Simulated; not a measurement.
Runs of the program on TlCl. Symmetry: Pm-3m, No. 221, cubic system. The conventional cell has a = 3.834 Å, b = 3.834 Å, c = 3.834 Å, α = 90.00°, β = 90.00°, γ = 90.00°. Around Tl (site symmetry m-3m) lie 8 Cl at 3.32 Å. Around Cl (site symmetry m-3m) lie 8 Tl at 3.32 Å.

| task | level | cell | points for each segment of the path | gap on the mesh (eV) | pressure (GPa) | relaxed volume (Å³/atom) |
| --- | --- | --- | --- | --- | --- | --- |
| band structure | PBE0 | as given | 4 | (b) | 0.9 | - |
| band structure | HSE06 | as given | 4 | (d) | 1.0 | - |
| relaxation of cell and atoms | HSE03 | relaxed | - | 2.77 | 0.0 | 29.33 |
| relaxation of cell and atoms | HSEsol | relaxed | - | 2.59 | 0.0 | (a) |
| band structure | B3LYP | as given | 4 | 3.34 | 2.9 | - |
| relaxation of cell and atoms | PBE0 | relaxed | - | (c) | 0.0 | 29.17 |

Alike in all rows: potentials or basis built-in PAW; no spin polarisation; k mesh 4 × 4 × 4; cutoff (eV) 420; smearing fermi-dirac 0.05 eV.

Problem. Fill in the values left out.

Solution. (a) 27.18; (b) 3.49; (c) 3.60; (d) 2.84.

Caveats: spin-orbit coupling is left out, which as a rule narrows the gap of such compounds by several tenths of an eV; the PAW data sets come from PBE, with cores solved anew for the run's functional, which leaves a small shift of forces and pressure; the thresholds are loose for stress (some runs); the plane-wave basis is chosen anew once the cell has moved, so the energies of steps on either side of that aren't comparable (some runs).

A k mesh can miss the band edges, and the runs leave out spin-orbit coupling on Tl.

Wall times with 2 atoms in the input: HSEsol cell relaxation, 75 s; HSE03 cell relaxation, 76 s; PBE0 cell relaxation, 76 s; PBE0 band structure, 2.1 min; B3LYP band structure, 2.4 min; HSE06 band structure, 2.7 min. They ran on 2 threads of Intel Xeon at 2.5 GHz (Skylake/Cascade Lake). Launch command: `dft run input.yaml --threads 2 --pin off --max-ram 5632MiB --backend cpu --events-out ev --progress --plain --runs-dir out`. This isn't a like-for-like benchmark. The hosts were shared, and the program was a development build.
